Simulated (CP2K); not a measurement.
# CdCl2 (R-3m) in CP2K: equation of state

Aim: energy against volume of CdCl2 in PBEsol, for its equilibrium volume and stiffness.

Everything below comes from runs of CP2K 2026.2. Logs are shortened: lines on timing, memory, paths and dates and some standing lists are left out, and cuts for length are marked.

**1. Starting point**

It takes space group R-3m (No. 166, trigonal). Conventional cell: a = 3.850 Å, b = 3.850 Å, c = 17.460 Å, α = 90.00°, β = 90.00°, γ = 120.00°. Around Cd (site symmetry -3m) lie 6 Cl at 2.66 Å. Cl (site symmetry 3m) is surrounded by 3 Cd at 2.66 Å.

**2. Single point, PBEsol, 24.90 Å³/atom**

cdcl2_eos.inp

```
&GLOBAL
  PROJECT cdcl2_eos
  RUN_TYPE ENERGY_FORCE
  PRINT_LEVEL LOW
&END GLOBAL
&FORCE_EVAL
  METHOD QS
  STRESS_TENSOR ANALYTICAL
  &DFT
    BASIS_SET_FILE_NAME BASIS_MOLOPT_UZH
    POTENTIAL_FILE_NAME POTENTIAL_UZH
    &MGRID
      CUTOFF 450
      REL_CUTOFF 60
      NGRIDS 4
    &END MGRID
    &QS
      METHOD GPW
      EPS_DEFAULT 1.0E-10
    &END QS
    &KPOINTS
      SCHEME MONKHORST-PACK 8 8 8
      GAMMA_CENTERED T
      SYMMETRY T
      SYMMETRY_BACKEND SPGLIB
    &END KPOINTS
    &SCF
      SCF_GUESS ATOMIC
      EPS_SCF 1.0E-6
      MAX_SCF 100
      ADDED_MOS 12
      CHOLESKY OFF
      EPS_EIGVAL 1.0E-7
      &DIAGONALIZATION ON
        ALGORITHM STANDARD
      &END DIAGONALIZATION
      &MIXING ON
        METHOD BROYDEN_MIXING
        ALPHA 0.4
        BETA 1.5
        NBUFFER 8
      &END MIXING
      &SMEAR ON
        METHOD FERMI_DIRAC
        ELECTRONIC_TEMPERATURE [K] 580.226
      &END SMEAR
    &END SCF
    &XC
      &XC_FUNCTIONAL
        &GGA_X_PBE_SOL
        &END GGA_X_PBE_SOL
        &GGA_C_PBE_SOL
        &END GGA_C_PBE_SOL
      &END XC_FUNCTIONAL
    &END XC
    &PRINT
      &KPOINTS ON
      &END KPOINTS
      &MULLIKEN ON
      &END MULLIKEN
      &MO ON
        ENERGIES T
        OCCUPATION_NUMBERS T
        &EACH
          QS_SCF 0
        &END EACH
        ADD_LAST NUMERIC
      &END MO
    &END PRINT
  &END DFT
  &SUBSYS
    &CELL
      A 6.2300267522 0.0000000000 0.0000000000
      B 5.0404251189 3.6616045600 0.0000000000
      C 5.0404251189 1.6375602159 3.2750182432
      PERIODIC XYZ
    &END CELL
    &COORD
      SCALED
      Cd  0.0000000000 0.0000000000 0.0000000000
      Cl  0.7500000000 0.7500000000 0.7500000000
      Cl  0.2500000000 0.2500000000 0.2500000000
    &END COORD
    &KIND Cd
      BASIS_SET TZVP-MOLOPT-PBE-GTH-q12
      POTENTIAL GTH-PBE-q12
    &END KIND
    &KIND Cl
      BASIS_SET TZVP-MOLOPT-PBE-GTH-q7
      POTENTIAL GTH-PBE-q7
    &END KIND
    &PRINT
      &ATOMIC_COORDINATES ON
      &END ATOMIC_COORDINATES
      &CELL ON
      &END CELL
    &END PRINT
  &END SUBSYS
  &PRINT
    &FORCES ON
    &END FORCES
    &STRESS_TENSOR ON
    &END STRESS_TENSOR
  &END PRINT
&END FORCE_EVAL
```

Potentials or basis: POTENTIAL_UZH Cd GTH-PBE-q12, Cl GTH-PBE-q7; TZVP-MOLOPT-PBE-GTH basis.

On the command line:

```sh
> OMP_NUM_THREADS=1 cp2k.psmp -i cdcl2_eos.inp -o cdcl2_eos.out
```

cdcl2_eos.out:

```text

 CP2K| version string:                                       CP2K version 2026.2
 CP2K| Input file name                                             cdcl2_eos.inp

 GLOBAL| Force Environment number                                              1
 GLOBAL| Basis set file name                                    BASIS_MOLOPT_UZH
 GLOBAL| Potential file name                                       POTENTIAL_UZH
 GLOBAL| MM Potential file name                                     MM_POTENTIAL
 GLOBAL| Coordinate file name                                      __STD_INPUT__
 GLOBAL| Method name                                                        CP2K
 GLOBAL| Project name                                                  cdcl2_eos
 GLOBAL| Run type                                                   ENERGY_FORCE
 GLOBAL| FFT library                                                       FFTW3
[... 5 lines left out ...]
 GLOBAL| Global print level                                                  LOW
 GLOBAL| Total number of message passing processes                             1
 GLOBAL| Number of threads for this process                                    1
 GLOBAL| CPU model name                                                  UNKNOWN

 CELL| Volume [angstrom^3]:                                            74.709370
 CELL| Vector a [angstrom]:       6.230     0.000     0.000   |a| =     6.230027
 CELL| Vector b [angstrom]:       5.040     3.662     0.000   |b| =     6.230027
 CELL| Vector c [angstrom]:       5.040     1.638     3.275   |c| =     6.230027
 CELL| Angle (b,c), alpha [degree]:                                    35.996439
 CELL| Angle (a,c), beta  [degree]:                                    35.996439
 CELL| Angle (a,b), gamma [degree]:                                    35.996439
 CELL| Numerically orthorhombic:                                              NO
 CELL| Periodicity                                                           XYZ

 CELL_REF| Volume [angstrom^3]:                                        74.709370
 CELL_REF| Vector a [angstrom     6.230     0.000     0.000   |a| =     6.230027
 CELL_REF| Vector b [angstrom     5.040     3.662     0.000   |b| =     6.230027
 CELL_REF| Vector c [angstrom     5.040     1.638     3.275   |c| =     6.230027
 CELL_REF| Angle (b,c), alpha [degree]:                                35.996439
 CELL_REF| Angle (a,c), beta  [degree]:                                35.996439
 CELL_REF| Angle (a,b), gamma [degree]:                                35.996439
 CELL_REF| Numerically orthorhombic:                                          NO
 CELL_REF| Periodicity                                                       XYZ
[... 9 lines left out ...]
 TOTAL NUMBERS AND MAXIMUM NUMBERS

  Total number of            - Atomic kinds:                                   2
                             - Atoms:                                          3
                             - Shell sets:                                     3
                             - Shells:                                        24
                             - Primitive Cartesian functions:                 13
                             - Cartesian basis functions:                     76
                             - Spherical basis functions:                     68

[... 111 lines left out ...]
     8 Broy./Diag. 0.40E+00    2.6     0.00128722       -75.9525815009 -1.17E-02
     9 Broy./Diag. 0.40E+00    2.6     0.00039577       -75.9554638975 -2.88E-03
    10 Broy./Diag. 0.40E+00    2.6     0.00016170       -75.9538401353  1.62E-03
    11 Broy./Diag. 0.40E+00    2.6     0.00005366       -75.9537640043  7.61E-05
    12 Broy./Diag. 0.40E+00    2.6     0.00000801       -75.9542148763 -4.51E-04
    13 Broy./Diag. 0.40E+00    2.6     0.00001706       -75.9542467036 -3.18E-05
    14 Broy./Diag. 0.40E+00    2.6     0.00000211       -75.9542307524  1.60E-05
    15 Broy./Diag. 0.40E+00    2.6     0.00000179       -75.9542312979 -5.45E-07
    16 Broy./Diag. 0.40E+00    2.6     0.00000027       -75.9542289624  2.34E-06

  *** SCF run converged in    16 steps ***

  Electronic density on regular grids:        -25.9999999983        0.0000000017
  Core density on regular grids:               25.9999999974       -0.0000000026
  Total charge density on r-space grids:       -0.0000000009
  Total charge density g-space grids:          -0.0000000009

  Overlap energy of the core charge distribution:               0.00000000002539
  Self energy of the core charge distribution:               -141.26087828975400
  Core Hamiltonian energy:                                     39.49759197492385
  Hartree energy:                                              38.09480605433760
  Exchange-correlation energy:                                -12.28574870195496
  Electronic entropic energy:                                  -0.00000000000001
  Fermi energy:                                                 0.09061221421621

  Total energy:                                               -75.95422896242214
  Total energy (extrapolated to T->0):                        -75.95422896242214

 MO| EIGENVALUES AND OCCUPATION NUMBERS FOR K POINT 1
 MO|
 MO|  Index      Eigenvalue [a.u.]        Eigenvalue [eV]             Occupation
 MO|      1              -0.462701             -12.590729               2.000000
 MO|      2              -0.447541             -12.178206               2.000000
 MO|      3              -0.201788              -5.490936               2.000000
 MO|      4              -0.201788              -5.490936               2.000000
 MO|      5              -0.193611              -5.268424               2.000000
 MO|      6              -0.185897              -5.058510               2.000000
[... 420 lines left out ...]
 MO|     24               0.667938              18.175525               0.000000
 MO|     25               0.702355              19.112064               0.000000
 MO| Sum:                                                              26.000000
 MO| E(Fermi):            0.090612 a.u.          2.465684 eV

 [... the levels of further k-points ...]

 !-----------------------------------------------------------------------------!
                     Mulliken Population Analysis

 #  Atom  Element  Kind  Atomic population                           Net charge
       1     Cd       1         11.186022                              0.813978
       2     Cl       2          7.406990                             -0.406990
       3     Cl       2          7.406988                             -0.406988
 # Total charge                             26.000000                 -0.000000

 !-----------------------------------------------------------------------------!

 ENERGY| Total FORCE_EVAL ( QS ) energy [hartree]            -75.954225711508016

 FORCES| Atomic forces [hartree/bohr]
 FORCES|   Atom     x               y               z               |f|
 FORCES|      1 -1.18117492E-09 -4.05057020E-12 -3.61354965E-11   1.18173447E-09
 FORCES|      2 -4.18935731E-03 -1.36106109E-03 -8.41165284E-04   4.48450232E-03
 FORCES|      3  4.18935850E-03  1.36106109E-03  8.41165321E-04   4.48450343E-03
 FORCES| Sum     1.64006829E-12  4.64082332E-13  1.93512741E-13
 FORCES| Total atomic force                                       1.71541353E-12

 STRESS| Analytical stress tensor [bar]
 STRESS|                        x                   y                   z
 STRESS|      x       -8.28890853318E+03   4.69513606793E+02   2.90083838208E+02
 STRESS|      y        4.69513606793E+02  -9.58154529920E+03   9.42376890966E+01
 STRESS|      z        2.90083838208E+02   9.42376890966E+01  -9.67535480209E+03
 STRESS| 1/3 Trace                                            -9.18193621149E+03
 STRESS| Determinant                                          -7.65383604774E+11

 STRESS| Eigenvectors and eigenvalues of the analytical stress tensor [bar]
 STRESS|                        1                   2                   3
 STRESS| Eigenvalues  -9.73408270888E+03  -9.73359901229E+03  -8.07812691329E+03
 STRESS|      x          -0.310978178794     -0.174895659420      0.934186320083
 STRESS|      y           0.950352460310     -0.068681568256      0.303501307024
 STRESS|      z           0.011080320280      0.982188551398      0.187570989240
```

Wall time 47 s (1 thread of Arm Neoverse V1, shared host); peak memory 0.52 GiB.

Results:

| Property | Result |
| --- | --- |
| Free energy | -2066.8196 eV |
| Pressure | -0.9 GPa |
| Largest force | 0.231 eV/Å |
| Band gap on the k mesh | 3.24 eV, indirect (least direct gap 3.46 eV) |
| Mulliken charges | Cd +0.81; Cl -0.41 e |

Caveat: Mulliken charges move with the basis; the potentials were made for another functional, which shifts forces and pressure; the cell's inner coordinates are idealised or old, which leaves forces on the atoms; the basis of atomic orbitals isn't converged, which shifts pressures, moduli and gaps.

(Continued in part 2 of 2.)
